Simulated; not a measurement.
TiAs:

```
As Ti
1.0
     3.68019    0.00000    0.00000
    -1.84009    3.18714    0.00000
     0.00000    0.00000    6.02367
As Ti
2 2
Direct
  0.33333 0.66667 0.25000
  0.66667 0.33333 0.75000
  0.00000 0.00000 0.00000
  0.00000 0.00000 0.50000
```

The cell is a database's computed one.

Base run:

| Property | Result |
| --- | --- |
| Program | unnamed code |
| Functional | PBEsol |
| Potentials or basis | built-in PAW |
| Cutoff | 420 eV (not typed: the program's choice for these potentials) |
| k mesh | 8 × 8 × 5 |
| Occupations | fermi-dirac, width 0.05 eV |
| Spin | no spin polarisation |
| Hubbard terms | Ti d U = 6 eV |

Its results: band gap on the k mesh none (metal or under the smearing width); pressure 6.2 GPa.

Task: The run is repeated on the same cell with these changes: hubbard terms from Ti d U = 6 eV to Ti d U = 1 eV. What comes out?

Result: Band gap on the k mesh none (metal or under the smearing width); pressure -2.6 GPa.

Caveats: U without spin polarisation on a metal has little footing; the PAW data sets come from PBE, with cores solved anew for the run's functional, which leaves a small shift of forces and pressure; the U is typed as a test and isn't derived for this compound.

Time and hardware: of two timed runs behind this (PBEsol+U band structure; inputs of 4 atoms), the shorter took 9.3 s of wall time and the longer 9.4 s, on 2 threads of Arm Neoverse V1. The hosts were shared, so the times are rough. The program was a development build.
